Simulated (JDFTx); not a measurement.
**YSb under changes of volume**

One of the cells (29.647 Å³/atom); the others are scaled copies at fixed shape and fractional positions:

```
CELL_PARAMETERS angstrom
0.00000 3.09500 3.09500
3.09500 0.00000 3.09500
3.09500 3.09500 0.00000
ATOMIC_POSITIONS crystal
Sb 0.00000 0.00000 0.00000
Y 0.50000 0.50000 0.50000
```

| Quantity | Value |
| --- | --- |
| Program | JDFTx 1.7.0 (patched build) |
| Functional | LDA |
| Potentials or basis | PseudoDojo-SR-LDA-0.4.1-standard with smoothed tails |
| Cutoff | 1143 eV |
| Density cutoff | 9143 eV |
| k mesh | 8 × 8 × 8 |
| Occupations | fermi-dirac, width 0.05 eV |
| Spin | no spin polarisation |

| volume (Å³/atom) | energy over the lowest point (meV/atom) | pressure (GPa) |
| --- | --- | --- |
| 27.868 | 0.00 | -0.1 |
| 28.461 | 2.91 | -1.5 |
| 29.054 | ? | ? |
| 29.647 | 23.07 | -3.9 |
| 30.240 | 39.38 | -4.9 |
| 30.833 | 59.29 | -5.8 |
| 31.426 | 82.41 | -6.7 |

Problem. What does the run at 29.054 Å³/atom give?

Solution. Energy over the lowest point 10.77 meV/atom; pressure -2.8 GPa.

Worked out: A Birch-Murnaghan fit of order 3 (a polynomial in V^(-2/3)) to the other rows has its minimum at 27.84 Å³/atom, just outside them, with B0 = V·E''(V) = 70 GPa and B' = 4.1. It gives 10.76 meV/atom at 29.054 Å³/atom, against the run's 10.77, and -dE/dV = -2.7 GPa, against -2.8.

Energies are extrapolated to zero smearing.

Cost: 7 timed runs behind this (LDA equation of state; inputs of 2 atoms) needed 2.4 to 2.8 min of wall time each (median 2.7 min), on one thread of Arm Neoverse V2. Launch command: `jdftx -c 1 -i YSb.in -o YSb.out`. The hosts were shared with other jobs, which can slow a run.
